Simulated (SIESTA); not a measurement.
# HfS under changes of volume

One of the cells (17.357 Å³/atom); the others are scaled copies at fixed shape and fractional positions:

```
Hf S
1.0
     3.40762    0.00000    0.00000
    -1.70381    2.95108    0.00000
     0.00000    0.00000    3.45195
Hf S
1 1
Direct
  0.00000 0.00000 0.00000
  0.66667 0.33333 0.50000
```

The cell comes from a database or a generator and needn't be the stable form of this composition.

| Item | Value |
| --- | --- |
| Program | SIESTA 5.4.2 |
| Functional | PBE |
| Potentials or basis | PseudoDojo 0.4 standard (PBE files) |
| Basis | DZP (energy shift 0.002 Ry) |
| Grid cutoff | 800 Ry |
| Energy shift | 0.002 Ry |
| k mesh | 9 × 9 × 8 |
| Occupations | fermi-dirac, width 0.05 eV |
| Spin | no spin polarisation |

```tsv
volume (Å³/atom)	energy over the lowest point (meV/atom)	pressure (GPa)
15.995	?	?
16.336	35.95	11.5
16.676	16.00	7.4
17.357	0.00	0.4
17.697	2.43	-2.6
18.037	10.84	-5.3
```

**Question.** What does the run at 15.995 Å³/atom give?

**Answer.** Energy over the lowest point 65.13 meV/atom; pressure 16.1 GPa.

Worked out: A Birch-Murnaghan fit of order 3 (a polynomial in V^(-2/3)) to the other rows has its minimum at 17.40 Å³/atom with B0 = V·E''(V) = 159 GPa and B' = 4.4 at fixed shape and positions, which overstates the stiffness. It gives 65.19 meV/atom at 15.995 Å³/atom, against the run's 65.13, and -dE/dV = 16.1 GPa, against 16.1.

Energies are extrapolated to zero smearing.

Caveats: semicore shells carry a single zeta, which can move pressures by several GPa and volumes by a few percent; the basis of atomic orbitals isn't converged, which shifts pressures, moduli and gaps.

Run times: 6 timed runs behind this (PBE single point; inputs of 2 atoms) took 62 to 68 s of wall time each (median 65 s), on one thread of Arm Neoverse V1. Launch command of the longest: `siesta < HfS.fdf > HfS.out 2>&1`. The hosts were shared, so the times are rough.
